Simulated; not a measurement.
YSi:

```xyz
4
Lattice="2.1433 -5.2838 0.0000 2.1433 5.2838 0.0000 0.0000 0.0000 3.8337" Properties=species:S:1:pos:R:3 pbc="T T T"
Y     2.1433   -3.7977    0.9584
Y     2.1433    3.7977    2.8752
Si    2.1433   -0.7981    0.9584
Si    2.1433    0.7981    2.8752
```

The cell is a database's computed one.

Base run:

| Quantity | Value |
| --- | --- |
| Program | unnamed code |
| Functional | LDA |
| Potentials or basis | built-in PAW |
| Cutoff | 420 eV (not typed: the program's choice for these potentials) |
| k mesh | 7 × 7 × 7 |
| Occupations | fermi-dirac, width 0.05 eV |
| Spin | no spin polarisation |
| Hubbard terms | Y d U = 8 eV |

Its results: band gap on the k mesh none (metal or under the smearing width); pressure 7.4 GPa; largest force 0.408 eV/Å.

Question: The run is repeated on the same cell with these changes: functional from LDA to r2SCAN; cutoff from 420 eV (not typed: the program's choice for these potentials) to 500 eV (not typed: the program's choice for these potentials); hubbard terms from Y d U = 8 eV to Y d U = 6.2 eV. What comes out?

Answer: Band gap on the k mesh none (metal or under the smearing width); pressure 8.7 GPa; largest force 0.353 eV/Å.

Several settings changed at once, so the effect can't be laid on one alone.

Caveats: U without spin polarisation on a metal has little footing; the PAW data sets come from PBE, with cores solved anew for the run's functional, which leaves a small shift of forces and pressure; the U is typed as a test and isn't derived for this compound.

Wall time of the runs with 4 atoms in the input: LDA+U band structure, 22 s; r2SCAN+U band structure, 40 s. They ran on 2 threads of Arm Neoverse N1. Launch command: `dft run input.yaml --threads 2 --pin off --max-ram 5120MiB --backend cpu --events-out ev --progress --plain --runs-dir out`. Each time covers all that its run computed. The hosts were shared, so the times are rough. The program was a development build.
